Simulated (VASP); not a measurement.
Crystal: CrClO, a slab with vacuum.

```
Cr Cl O
1.0
     3.19008    0.00000    0.00000
     0.00000    3.86656    0.00000
     0.00000    0.00000   23.06696
Cr Cl O
2 2 2
Direct
  0.50000 0.50000 0.46270
  0.00000 0.00000 0.53730
  0.00000 0.50000 0.38892
  0.50000 0.00000 0.61108
  0.50000 0.00000 0.48223
  0.00000 0.50000 0.51777
```

Base run:

```yaml
Program: VASP 6.6.1
Functional: PBE
Potentials_or_basis: VASP PAW PBE potentials, release 64 (Cr_pv, Cl, O)
Cutoff: 520 eV
k_mesh: 14 × 12 × 1
Occupations: gaussian, width 0.05 eV
Spin: collinear spin, ferromagnetic start
Starting_moments: "[3.0, 3.0, 0.0, 0.0, 0.0, 0.0] μB"
```

Its results: band gap on the k mesh 0.71 eV, indirect (least direct gap 0.85 eV); net moment 6.00 μB per cell; site moments Cr +2.85; Cl +0.00; O -0.01 μB.

Task: The run is repeated on the same cell with these changes: functional from PBE to HSE06; k mesh from 14 × 12 × 1 to 6 × 6 × 1. What comes out?

Result: Band gap on the k mesh 3.35 eV, indirect (least direct gap 3.52 eV); net moment 6.00 μB per cell; site moments Cr +2.92; Cl -0.02; O -0.02 μB.

Several settings changed at once, so the effect can't be laid on one alone.

Caveats: only a ferromagnetic start was run, and an antiferromagnetic order may lie lower in energy.

A k mesh can miss the band edges.

Not every run made on this cell is shown here.

Wall-clock times with 6 atoms in the input: PBE single point, 5.7 min; HSE06 single point, 84 min. They ran on 4 MPI ranks of Intel Xeon 6975P-C (Granite Rapids). Launch command: `mpirun -np 4 vasp_std > vasp.out`. This isn't a like-for-like benchmark. The hosts were shared with other jobs, which can slow a run.
